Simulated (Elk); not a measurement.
## GaAs: equation of state with PBEsol

Crystal: GaAs.

```
As Ga
1.0
     2.67506    0.00000    0.00000
     0.00000    5.26948    0.00000
     0.00000    0.00000    2.82210
As Ga
1 1
Direct
  0.00000 0.00000 0.00061
  0.00000 0.50000 0.64939
```

Measurements of this composition are mostly on another form, of space group No. 216.

```json
{
  "Program": "Elk 11.2.3 (patched build)",
  "Task": "equation of state",
  "Functional": "PBEsol",
  "Potentials or basis": "APW+lo converged",
  "rgkmax": "10",
  "k mesh": "10 × 5 × 9",
  "Occupations": "fermi-dirac, width 0.05 eV",
  "Spin": "no spin polarisation"
}
```

```
Equilibrium volume                        : 18.81 Å³/atom
Bulk modulus at fixed shape and positions : 72 GPa
Pressure derivative of the bulk modulus   : 4.4
```

Energy against volume, from the lowest point:
| volume (Å³/atom) | energy (meV/atom) |
| --- | --- |
| 18.697 | 0.00 |
| 19.095 | 0.75 |
| 19.493 | 4.98 |
| 19.890 | 12.32 |
| 20.288 | 22.45 |
| 20.686 | 35.06 |
| 21.084 | 49.88 |

All runs of the series together: 66 min on 2 threads of Arm Neoverse V1 (shared host).

Caveat: the cell was scaled at fixed shape and fractional positions, which overstates the stiffness of a crystal with free parameters, most of all of layers and chains.
